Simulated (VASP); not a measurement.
# HgSe (Fm-3m) in VASP: notebook

Runs on HgSe. Level: LDA. Tasks: single point.

Program: VASP 6.6.1. These are calculated values, not measurements. Logs are shortened: lines on timing, memory, paths and dates and some standing lists are left out, and cuts for length are marked.

### 1 The crystal as given

Symmetry: Fm-3m, No. 225, cubic system. The conventional cell has a = 5.809 Å, b = 5.809 Å, c = 5.809 Å, α = 90.00°, β = 90.00°, γ = 90.00°. Hg (site symmetry m-3m) is surrounded by 6 Se at 2.90 Å. Around Se (site symmetry m-3m) lie 6 Hg at 2.90 Å.

Measurements of this composition are mostly on another form, of space group No. 216.

### 2 Single point, LDA

File INCAR:

```
SYSTEM = HgSe
PREC = Accurate
ENCUT = 520
EDIFF = 1E-6
ISMEAR = 0
SIGMA = 0.15
LREAL = .FALSE.
LASPH = .TRUE.
NELM = 100
ALGO = Normal
ISIF = 2
LWAVE = .FALSE.
LCHARG = .FALSE.
GGA = CA
NBANDS = 16
```

File KPOINTS:

```
regular mesh
0
G
  16 16 16
  0 0 0
```

File POSCAR:

```
HgSe
1.0
    0.0000000000      2.9046120000      2.9046120000
    2.9046120000      0.0000000000      2.9046120000
    2.9046120000      2.9046120000      0.0000000000
Hg Se
1 1
Direct
    0.0000000000      0.0000000000      0.0000000000
    0.5000000000      0.5000000000      0.5000000000
```

Potentials or basis: VASP PAW LDA potentials, release 64 (Hg, Se).

Command:

```
cat potpaw_LDA.64/Hg/POTCAR potpaw_LDA.64/Se/POTCAR > POTCAR
mpirun -np 1 vasp_std > vasp.out
```

OUTCAR:

```text
SYSTEM = HgSe
   PREC = Accurate
   ENCUT = 520
   EDIFF = 1E-6
   ISMEAR = 0
   LREAL = .FALSE.
   LASPH = .TRUE.
   NELM = 100
   ISIF = 2
   GGA = CA

 ion  position               nearest neighbor table
   1  0.000  0.000  0.000-   2 2.90   2 2.90   2 2.90   2 2.90   2 2.90   2 2.90
   2  0.500  0.500  0.500-   1 2.90   1 2.90   1 2.90   1 2.90   1 2.90   1 2.90

  LATTYP: Found a face centered cubic cell.
 ALAT       =     5.8092240000

  Lattice vectors:

 A1 = (   0.0000000000,   2.9046120000,   2.9046120000)
 A2 = (   2.9046120000,   0.0000000000,   2.9046120000)
 A3 = (   2.9046120000,   2.9046120000,   0.0000000000)

Analysis of symmetry for initial positions (statically):
=====================================================================
 Subroutine PRICEL returns:
 Original cell was already a primitive cell.

 Routine SETGRP: Setting up the symmetry group for a
 face centered cubic supercell.

 Subroutine GETGRP returns: Found 48 space group operations
 (whereof 48 operations were pure point group operations)
 out of a pool of 48 trial point group operations.

The static configuration has the point symmetry O_h .

Analysis of symmetry for dynamics (positions and initial velocities):
=====================================================================
 Subroutine PRICEL returns:
 Original cell was already a primitive cell.

 Routine SETGRP: Setting up the symmetry group for a
 face centered cubic supercell.

 Subroutine GETGRP returns: Found 48 space group operations
 (whereof 48 operations were pure point group operations)
 out of a pool of 48 trial point group operations.

The dynamic configuration has the point symmetry O_h .

 Subroutine INISYM returns: Found 48 space group operations
 (whereof 48 operations are pure point group operations),
 and found     1 'primitive' translations

----------------------------------------------------------------------------------------

                                     Primitive cell

  volume of cell :      49.0111

  direct lattice vectors                    reciprocal lattice vectors
     0.000000000  2.904612000  2.904612000    -0.172140031  0.172140031  0.172140031
     2.904612000  0.000000000  2.904612000     0.172140031 -0.172140031  0.172140031
     2.904612000  2.904612000  0.000000000     0.172140031  0.172140031 -0.172140031

  length of vectors
     4.107741684  4.107741684  4.107741684     0.298155280  0.298155280  0.298155280

  position of ions in fractional coordinates (direct lattice)
     0.000000000  0.000000000  0.000000000
     0.500000000  0.500000000  0.500000000

  ion indices of the primitive-cell ions
   primitive index   ion index
                 1           1
                 2           2

----------------------------------------------------------------------------------------

 KPOINTS: regular mesh

Automatic generation of k-mesh.
 Grid dimensions read from file:
 generate k-points for:   16   16   16

 Generating k-lattice:

  Cartesian coordinates                     Fractional coordinates (reciprocal lattice)
    -0.010758752  0.010758752  0.010758752     0.062500000  0.000000000  0.000000000
     0.010758752 -0.010758752  0.010758752     0.000000000  0.062500000  0.000000000
     0.010758752  0.010758752 -0.010758752     0.000000000  0.000000000  0.062500000

  Length of vectors
     0.018634705  0.018634705  0.018634705

  Shift w.r.t. Gamma in fractional coordinates (k-lattice)
     0.000000000  0.000000000  0.000000000

 Subroutine IBZKPT returns following result:
 ===========================================

 Found    145 irreducible k-points:

 Following reciprocal coordinates:
            Coordinates               Weight
  0.000000  0.000000  0.000000      1.000000
  0.062500  0.000000  0.000000      8.000000
  0.125000  0.000000  0.000000      8.000000
  0.187500  0.000000  0.000000      8.000000
  0.250000  0.000000  0.000000      8.000000
  0.312500  0.000000  0.000000      8.000000
[... 16 lines left out ...]
 -0.125000  0.062500  0.000000     24.000000
 -0.062500  0.062500  0.000000     12.000000
 [... further k-points ...]
   k-points           NKPTS =    145   k-points in BZ     NKDIM =    145   number of bands    NBANDS=     16
   number of dos      NEDOS =    301   number of ions     NIONS =      2
   total plane-waves  NPLWV =  32768
   dimension x,y,z NGX =    32 NGY =   32 NGZ =   32
   dimension x,y,z NGXF=    64 NGYF=   64 NGZF=   64
   ions per type =               1   1
   NGX,Y,Z   is equivalent  to a cutoff of  12.95, 12.95, 12.95 a.u.
   NGXF,Y,Z  is equivalent  to a cutoff of  25.90, 25.90, 25.90 a.u.
 SYSTEM =  HgSe
   PREC   = accura    normal or accurate (medium, high low for compatibility)
   ISTART =      0    job   : 0-new  1-cont  2-samecut
   ICHARG =      2    charge: 1-file 2-atom 10-const
   ISPIN  =      1    spin polarized calculation?
   LNONCOLLINEAR =      F non collinear calculations
   LSORBIT =      F    spin-orbit coupling
   LASPH  =      T    aspherical Exc in radial PAW
   ENCUT  =  520.0 eV  38.22 Ry    6.18 a.u.   7.64  7.64  7.64*2*pi/ulx,y,z
   NELM   =    100;   NELMIN=  2; NELMDL= -5     # of ELM steps
   EDIFF  = 0.1E-05   stopping-criterion for ELM
   LREAL  =      F    real-space projection
   EDIFFG = 0.1E-04   stopping-criterion for IOM
   NSW    =      0    number of steps for IOM
   IBRION =     -1    ionic relax: 0-MD 1-quasi-New 2-CG
   NFREE  =      0    steps in history (QN), initial steepest desc. (CG)
   ISIF   =      2    stress and relaxation
   ISYM   =      2    0-nonsym 1-usesym 2-fastsym
   POTIM  = 0.5000    time-step for ionic-motion
   TEBEG  =    0.0;   TEEND  =   0.0 temperature during run
   PSTRESS=    0.0 pullay stress
   NELECT =      18.0000    total number of electrons
   NUPDOWN=      -1.0000    fix difference up-down
   EMIN   =  10.00;   EMAX   =-10.00  energy-range for DOS
   EFERMI =   0.00;   METHOD = LEGACY
   ISMEAR =     0;   SIGMA  =   0.15  broadening in eV -4-tet -1-fermi 0-gaus
   EFERMI_NEDOS =   21; number of points for ismear=-14 and -15
   IALGO  =     38    algorithm
   IMIX   =      4    mixing-type and parameters
     AMIX     =   0.40;   BMIX     =  1.00
     AMIX_MAG =   1.60;   BMIX_MAG =  1.00
  volume/ion in A,a.u.               =      24.51       165.37
  Fermi-wavevector in a.u.,A,eV,Ry     =   1.172378  2.215473 18.700792  1.374469
  Thomas-Fermi vector in A             =   2.308807
   LORBIT       =      0    0 simple, 1 ext, 2 COOP (PROOUT), +10 PAW based schemes
   GGA     = CA    functional components
   LHFCALC =     F    Hartree Fock is set to
   AEXX    =    0.0000 exact exchange contribution
   IVDW    =     0    specifies the selected vdW correction
   LEPSILON=     F    determine dielectric tensor
   LRPA    =     F    only Hartree local field effects (RPA)
 non-spin polarized calculation
 Gauss-broadening in eV      SIGMA  =   0.15
  energy-cutoff  :      520.00
  volume of cell :       49.01
 maximum number of plane-waves:      1363
   NGX = 15   NGY = 15   NGZ = 15

 number of electron      18.0000000 magnetization

 Free energy of the ion-electron system (eV)
  ---------------------------------------------------
  ext. energy  EPLUGINS =         0.00000000
  ---------------------------------------------------
  free energy    TOTEN  =        -5.27236439 eV

  energy without entropy =       -5.25876856  energy(sigma->0) =       -5.26556648

 E-fermi :   2.4221     XC(G=0): -10.3401

 val. band max:        2.3910778510   @ k =   0.4375   0.0625   0.0000
 cond. band min:       2.4233839553   @ k =   0.3750   0.0000   0.0000
 fundamental gap:      0.0323061043
 Fermi energy:         2.4220708010

 k-point     1 :       0.0000    0.0000    0.0000
  band No.  band energies     occupation
      1     -10.8418      2.00000
      2      -3.8827      2.00000
      3      -3.8827      2.00000
      4      -3.8558      2.00000
      5      -3.8558      2.00000
      6      -3.8558      2.00000
[... 8 lines left out ...]
     15      11.9139      0.00000
     16      11.9139      0.00000

 k-point     2 :       0.0625    0.0000    0.0000
  band No.  band energies     occupation
      1     -10.8128      2.00000
      2      -3.9004      2.00000
      3      -3.9004      2.00000
      4      -3.8621      2.00000
      5      -3.8486      2.00000
      6      -3.8486      2.00000
[... 8 lines left out ...]
     15      11.9766      0.00000
     16      11.9766      0.00000

 k-point     3 :       0.1250    0.0000    0.0000
  band No.  band energies     occupation
      1     -10.7282      2.00000
      2      -3.9539      2.00000
      3      -3.9539      2.00000
      4      -3.8840      2.00000
      5      -3.8238      2.00000
      6      -3.8238      2.00000
[... 8 lines left out ...]
     15      12.1642      0.00000
     16      12.1642      0.00000

 k-point     4 :       0.1875    0.0000    0.0000
  band No.  band energies     occupation
      1     -10.5952      2.00000
      2      -4.0322      2.00000
      3      -4.0322      2.00000
      4      -3.9312      2.00000
      5      -3.7851      2.00000
      6      -3.7851      2.00000
[... 8 lines left out ...]
     15      12.4748      0.00000
     16      12.4748      0.00000
[... 324 lines left out ...]
 k-point    22 :      -0.1875    0.0625    0.0000
  band No.  band energies     occupation
      1     -10.5225      2.00000
      2      -4.1018      2.00000
      3      -4.0571      2.00000
      4      -3.9375      2.00000
      5      -3.7829      2.00000
      6      -3.7479      2.00000
[... 8 lines left out ...]
     15      12.1771      0.00000
     16      13.2331      0.00000

 k-point    23 :      -0.1250    0.0625    0.0000
  band No.  band energies     occupation
      1     -10.6659      2.00000
      2      -4.0180      2.00000
      3      -3.9712      2.00000
      4      -3.8929      2.00000
      5      -3.8193      2.00000
      6      -3.7930      2.00000
[... 8 lines left out ...]
     15      12.2328      0.00000
     16      12.8125      0.00000

 k-point    24 :      -0.0625    0.0625    0.0000
  band No.  band energies     occupation
      1     -10.7657      2.00000
      2      -3.9473      2.00000
      3      -3.9147      2.00000
      4      -3.8707      2.00000
      5      -3.8415      2.00000
      6      -3.8294      2.00000
[... 8 lines left out ...]
     15      12.2567      0.00000
     16      12.4208      0.00000

 [... further k-points ...]

------------------------ aborting loop because EDIFF is reached ----------------------------------------

  FORCE on cell =-STRESS in cart. coord.  units (eV):
  Direction    XX          YY          ZZ          XY          YZ          ZX
  --------------------------------------------------------------------------------------
  -------------------------------------------------------------------------------------
  Total       -1.7919246     -1.7919246     -1.7919246      0.0000000      0.0000000     -0.0000000
  in kB      -58.5781872    -58.5781872    -58.5781872      0.0000000      0.0000000     -0.0000000
  external PRESSURE =     -58.5781872 kB  Pullay stress =       0.0000000 kB

 VOLUME and BASIS-vectors are now :
 -----------------------------------------------------------------------------
  energy-cutoff  :      520.00
  volume of cell :       49.01
      direct lattice vectors                 reciprocal lattice vectors
     0.000000000  2.904612000  2.904612000    -0.172140031  0.172140031  0.172140031
     2.904612000  0.000000000  2.904612000     0.172140031 -0.172140031  0.172140031
     2.904612000  2.904612000  0.000000000     0.172140031  0.172140031 -0.172140031

 POSITION                                       TOTAL-FORCE (eV/Angst)
 -----------------------------------------------------------------------------------
      0.00000      0.00000      0.00000         0.000000     -0.000000     -0.000000
      2.90461      2.90461      2.90461         0.000000      0.000000      0.000000
 -----------------------------------------------------------------------------------
    total drift:                                0.000000     -0.000000     -0.000000

  FREE ENERGIE OF THE ION-ELECTRON SYSTEM (eV)
  ---------------------------------------------------
  free  energy   TOTEN  =        -5.2723643896 eV

  energy  without entropy=       -5.2587685618  energy(sigma->0) =       -5.26556648
```

Run time: 27 s. Hardware: 1 thread of Intel Xeon 6975P-C (Granite Rapids), shared host; peak memory 0.24 GiB.

Results:

```yaml
Free_energy: -5.2724 eV
Pressure: -5.9 GPa
Band_gap_on_the_k_mesh: none (metal or under the smearing width)
```

### 3 Single point, LDA

File INCAR:

```
  ALGO = Normal
  EDIFF = 1E-7
  ENCUT = 520
  GGA = CA
  ISIF = 2
  ISMEAR = 0
  LASPH = T
  LCHARG = T
  LELF = T
  LREAL = F
  LVHAR = T
  LWAVE = F
  NBANDS = 16
  NELM = 100
  PREC = Accurate
  SIGMA = 0.15
```

File KPOINTS:

```
k-points
0
Gamma
  14 14 14
```

POSCAR is that of step 2.

Potentials or basis: VASP PAW LDA potentials, release 64 (Hg, Se).

Command:

```
cat potpaw_LDA.64/Hg/POTCAR potpaw_LDA.64/Se/POTCAR > POTCAR
mpirun -np 1 vasp_std > vasp.out
```

Wall time 23 s (1 thread of Intel Xeon 6975P-C (Granite Rapids), shared host); peak memory 0.21 GiB.

Results (log left out):

| Property | Result |
| --- | --- |
| Free energy | -5.2708 eV |
| Pressure | -5.9 GPa |
| Band gap on the k mesh | none (metal or under the smearing width) |

Levels at points of the mesh, in eV from the Fermi level:
```
           k point  band 7  band 8  band 9  band 10  band 11  band 12
(0.00, 0.00, 0.00)   -1.52   -0.93   -0.93    -0.93     9.16     9.16
(0.50, 0.00, 0.00)   -5.05    0.20    0.20     2.74     4.27     5.09
(0.50, 0.50, 0.00)   -4.17   -2.26   -2.26    -2.19     6.11     9.06
```

The run has no spin-orbit coupling, so splittings on Hg are missing.
